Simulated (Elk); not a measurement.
# EuSe (Pm-3m): Fourier components of the computed spin density

```
Eu Se
1.0
     3.77602    0.00000    0.00000
     0.00000    3.77602    0.00000
     0.00000    0.00000    3.77602
Eu Se
1 1
Cartesian
  0.0000 0.0000 0.0000
  1.8880 1.8880 1.8880
```

The source of the geometry is a structure from the Materials Project; atoms and cell stay fixed.

Functional, mesh and filling: LDA, 8×8×8 k mesh, Fermi–Dirac smearing of 0.08 eV. Elk is version 11.2.3 with local patches, all-electron APW+lo. Site moments are integrated in spheres about the atoms. Seed fields start moments on Eu1↑.

Site moments (μB): Eu1 6.89, Se2 -0.06. Cell moment 7.00 μB.

F_M is the Fourier component of the spin density over the cell (no orbital part, no thermal factor), F_c that of the electron density; indices refer to the reciprocal vectors of the cell shown.

```
   h k l  equivalent reflections  sin θ/λ (1/Å)  size of F_M (μB/cell)  size of F_c (e/cell)
   0 0 0                       1          0.000                  6.998                 97.00
  -1 0 0                       6          0.132                  6.054                 26.18
  1 -1 0                      12          0.187                  5.183                 80.17
-1 -1 -1                       8          0.229                  4.608                 24.03
  0 0 -2                       6          0.265                  4.122                 71.64
 -1 -2 0                      24          0.296                      ?                 21.97
  1 -2 1                      24          0.324                  3.321                 66.00
  0 2 -2                      12          0.375                  2.725                 61.67
  0 -3 0                       6          0.397                  2.472                 19.14
 -1 2 -2                      24          0.397                  2.469                 19.13
   3 1 0                      24          0.419                  2.258                 58.13
  1 -3 1                      24          0.439                      ?                 18.20
  -2 2 2                       8          0.459                  1.892                 55.20
  -3 2 0                      24          0.477                  1.726                 17.47
  -3 1 2                      48          0.495                  1.589                 52.64
  0 -4 0                       6          0.530                  1.332                 50.38
 2 -2 -3                      24          0.546                  1.240                 16.37
  4 -1 0                      24          0.546                  1.227                 16.36
   1 1 4                      24          0.562                  1.131                 48.37
 -3 0 -3                      12          0.562                  1.137                 48.37
 -1 -3 3                      24          0.577                  1.052                 15.93
 0 -2 -4                      24          0.592                      ?                 46.55
 -1 -4 2                      48          0.607                  0.891                 15.54
-3 -2 -3                      24          0.621                  0.827                 44.90
   4 2 2                      24          0.649                  0.699                 43.38
   3 0 4                      24          0.662                  0.645                 14.88
```

Task: Fill in "size of F_M (μB/cell)" for the row "0 -2 -4".

Result: 0.962.

Task: Fill in "size of F_M (μB/cell)" for the row "1 -3 1".

Result: 2.057.

Task: What belongs in the row "-1 -2 0", column "size of F_M (μB/cell)"?

Result: 3.689.

Task: One atom carries nearly all of the moment. What form factor |F_M|/|F_M(000)| does (-1 0 0) give?

Result: 0.87 at sin θ/λ = 0.132 1/Å.

Elk makes no search for lower states. Without U a semilocal functional puts the f levels too near the Fermi level, which can change moments and the order of magnetic states; site and cell moments are spin moments. Spin–orbit coupling is left out although heavy atoms are present. With open f shells a run can end in a state that isn't the lowest. These are results for the start and cell typed. The real compound can order otherwise, in a larger cell, or not at all, since semilocal functionals at zero temperature often overstate magnetism.

The Elk run behind this (2 atoms in its input) took 33 s on 2 threads of Arm Neoverse V2. The command was `OMP_NUM_THREADS=2 elk`. The host was shared with other jobs.
